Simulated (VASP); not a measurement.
The system is GdRh.

```
Gd Rh
1.0
     3.43500    0.00000    0.00000
     0.00000    3.43500    0.00000
     0.00000    0.00000    3.43500
Gd Rh
1 1
Cartesian
  0.0000 0.0000 0.0000
  1.7175 1.7175 1.7175
```

* Program: VASP 6.6.1
* Task: single point
* Functional: PBE
* Potentials or basis: VASP PAW PBE potentials, release 64 (Gd, Rh_pv)
* Cutoff: 520 eV
* k mesh: 8 × 8 × 8
* Occupations: fermi-dirac, width 0.05 eV
* Spin: collinear spin, ferromagnetic start
* Starting moments: [7.0, 0.6] μB

On this cell: pressure 2.8 GPa; largest force zero by symmetry; net moment 7.00 μB per cell; site moments Gd +6.81; Rh -0.12 μB; band gap on the k mesh none (metal or under the smearing width).

The same run follows on a disturbed copy (atoms moved at random, drawn with an rms of 0.05 Å):

```
CELL_PARAMETERS angstrom
3.43500 0.00000 0.00000
0.00000 3.43500 0.00000
0.00000 0.00000 3.43500
ATOMIC_POSITIONS crystal
Gd 0.00104 0.01070 0.99252
Rh 0.50605 0.50025 0.49973
```

Task: What does the disturbed cell give?

Result: The energy (extrapolated to zero smearing) moves by +1.8 meV/atom; pressure 2.9 GPa; largest force 0.155 eV/Å; net moment 7.00 μB per cell; site moments Gd +6.81; Rh -0.12 μB; band gap on the k mesh none (metal or under the smearing width).

Forces on the atoms (eV/Å):
```
Gd   0.057 -0.118  0.082
Rh  -0.057  0.118 -0.082
```

Caveats: spin-orbit coupling is left out, which moves the levels of the heavy elements; without U or exact exchange the f levels are misplaced, which can shift volumes.

Cost: of two timed runs behind this (PBE single point; inputs of 2 atoms), the shorter needed 2.2 min of wall time and the longer 14 min, on one MPI rank of Intel Xeon Platinum 8488C (Sapphire Rapids). Launch command: `mpirun -np 1 vasp_std > vasp.out`. The hosts were shared with other jobs, which can slow a run.
